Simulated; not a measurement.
ThSi2:

```
Th Si
1.0
     3.98500    0.00000    0.00000
    -1.99250    3.45111    0.00000
     0.00000    0.00000    4.22000
Th Si
1 2
Direct
  0.00000 0.00000 0.00000
  0.66667 0.33333 0.50000
  0.33333 0.66667 0.50000
```

* Program: an electronic-structure code
* Task: single point
* Functional: PBEsol
* Potentials or basis: all-electron LAPW, scalar-relativistic
* Cutoff: 235 eV (chosen from the basis error)
* Basis error allowed: 0.001 eV/atom
* k mesh: 8 × 8 × 6
* Occupations: fermi-dirac, width 0.05 eV
* Spin: no spin polarisation

On this cell: pressure 3.5 GPa; largest force under 0.003 eV/Å; band gap on the k mesh none (metal or under the smearing width).

The same run follows on a disturbed copy (atoms moved at random, drawn with an rms of 0.05 Å):

```
Th Si
1.0
     3.98500    0.00000    0.00000
    -1.99250    3.45111    0.00000
     0.00000    0.00000    4.22000
Th Si
1 2
Direct
  0.99729 0.98693 0.98934
  0.67387 0.32991 0.49725
  0.34101 0.67108 0.49494
```

What changes?

The energy (extrapolated to zero smearing) moves by +5.5 meV/atom; pressure 3.7 GPa; largest force 0.475 eV/Å; band gap on the k mesh none (metal or under the smearing width).

Forces on the atoms (eV/Å):
```
Th   0.073  0.252  0.336
Si  -0.178  0.184 -0.183
Si   0.104 -0.437 -0.153
```

Stress tensor (GPa, compression positive):
```
 5.30  0.30  0.03
 0.30  6.58  0.09
 0.03  0.09 -0.87
```

Caveats: spin-orbit coupling is left out, which moves the levels of the heavy elements.

Of two timed runs behind this (PBEsol single point; inputs of 3 atoms), the shorter needed 4 s of wall time and the longer 18 s, on 4 threads of AMD EPYC 9R45 (Zen 5). Launch command: `dft run input.yaml --threads 4 --pin off --max-ram 12288MiB --backend cpu --events-out ev --progress --plain --runs-dir out`. The hosts were shared, so the times are rough. The program was a development build.
